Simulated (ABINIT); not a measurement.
Crystal: Nb2AsC.

```
CELL_PARAMETERS angstrom
3.35724 0.00000 0.00000
-1.67862 2.90746 0.00000
0.00000 0.00000 11.93196
ATOMIC_POSITIONS crystal
Nb 0.33333 0.66667 0.09467
Nb 0.66667 0.33333 0.59467
Nb 0.66667 0.33333 0.90533
Nb 0.33333 0.66667 0.40533
As 0.33333 0.66667 0.75000
As 0.66667 0.33333 0.25000
C 0.00000 0.00000 0.00000
C 0.00000 0.00000 0.50000
```

The cell comes from a database or a generator and needn't be the stable form of this composition.

| Item | Value |
| --- | --- |
| Program | ABINIT 10.8.3 (patched build) |
| Task | relaxation of cell and atoms |
| Functional | PBEsol |
| Potentials or basis | JTH PAW PBE v2.0 |
| Cutoff | 517 eV |
| k mesh | 5 × 5 × 2 |
| Occupations | fermi-dirac, width 0.05 eV |
| Spin | no spin polarisation |

At the start: pressure -7.8 GPa; volume 14.56 Å³/atom.

Question: Where does the relaxation end?

Answer: Over 15 steps the energy falls by 13.7 meV/atom and the volume is 14.05 Å³/atom (-3.5 %); space group P6_3/mmc (No. 194, to 0.05 Å).

The path:
```
step  energy change (eV)  largest force (eV/Å)  pressure (GPa)  volume (Å³)
   1              0.0000                0.4031           -7.81       116.47
   2             -0.0957                0.1439           -2.63       113.71
   3             -0.1076                0.0528            0.14       112.40
   4             -0.1077                0.0778            0.28       112.24
   5             -0.1081                0.0154            0.12       112.38
   6             -0.1083                0.0134            0.09       112.39
   7             -0.0884                0.1059           -1.50       113.01
   8             -0.1092                0.0121            0.15       112.35
   9             -0.1094                0.0096            0.12       112.36
  10             -0.1097                0.0020            0.06       112.37
  11             -0.1096                0.0289           -0.08       112.42
  12             -0.1097                0.0015            0.05       112.38
  13             -0.1097                0.0012            0.05       112.38
  14             -0.1096                0.0098           -0.23       112.52
  15             -0.1097                0.0001            0.02       112.39
```

Final structure:
```
Nb As C
1.0
     3.30774    0.00000    0.00000
    -1.65387    2.86459    0.00000
     0.00000    0.00000   11.86152
Nb As C
4 2 2
Direct
  0.33333 0.66667 0.09408
  0.66667 0.33333 0.59408
  0.66667 0.33333 0.90592
  0.33333 0.66667 0.40592
  0.33333 0.66667 0.75000
  0.66667 0.33333 0.25000
  0.00000 0.00000 0.00000
  0.00000 0.00000 0.50000
```

Caveat: the k mesh is coarse (spacing up to 0.43 Å⁻¹), so the values aren't converged; the PAW data sets were made with another functional, which shifts forces and pressure a little.

The PBEsol cell relaxation behind this (8 atoms in its input) took 9.3 min of wall time on 4 MPI ranks of Intel Xeon Platinum 8375C (Ice Lake). Command: `mpirun --bind-to none -np 4 abinit run.abi > log 2>&1`. The host was shared, so the time is rough.
